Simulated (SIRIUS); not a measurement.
# Mg2Ge under changes of volume

One of the cells (22.053 Å³/atom); the others are scaled copies at fixed shape and fractional positions:

```
Ge Mg
1.0
     0.00000    3.21012    3.21012
     3.21012    0.00000    3.21012
     3.21012    3.21012    0.00000
Ge Mg
1 2
Cartesian
  0.0000 0.0000 0.0000
  4.8152 4.8152 4.8152
  1.6051 1.6051 1.6051
```

| Item | Value |
| --- | --- |
| Program | SIRIUS 7.12.0 |
| Functional | PBEsol |
| Potentials or basis | all-electron FP-LAPW |
| Cutoff | 167 eV |
| Basis | apw+lo standard |
| k mesh | 7 × 7 × 7 |
| Occupations | fermi-dirac, width 0.05 eV |
| Spin | no spin polarisation |

```csv
volume (Å³/atom),energy over the lowest point (meV/atom),gap on the mesh (eV)
20.324,?,?
20.756,3.27,0.19
21.188,0.00,0.21
22.053,1.94,0.24
22.486,6.76,0.25
22.918,14.03,0.27
```

Problem. What does the run at 20.324 Å³/atom give?

Solution. Energy over the lowest point 10.20 meV/atom; gap on the mesh 0.17 eV.

Worked out: A Birch-Murnaghan fit of order 3 (a polynomial in V^(-2/3)) to the other rows has its minimum at 21.46 Å³/atom with B0 = V·E''(V) = 51 GPa (rough, since the energies scatter). It gives 9.55 meV/atom at 20.324 Å³/atom, against the run's 10.20. A straight line through the other rows of the gap, of slope 0.774 eV per unit of ln V, extrapolates to 0.18 eV, against the run's 0.17.

Energies are extrapolated to zero smearing.

Caveats: an odd mesh through Γ misses points on the zone boundary, where band edges often lie. Spin-orbit coupling on Ge is left out.

Run times: 6 timed runs behind this (PBEsol equation of state; inputs of 3 atoms) needed 63 to 73 s of wall time each (median 65 s), on one thread of Intel Xeon Platinum 8375C (Ice Lake). The hosts were shared with other jobs, which can slow a run.
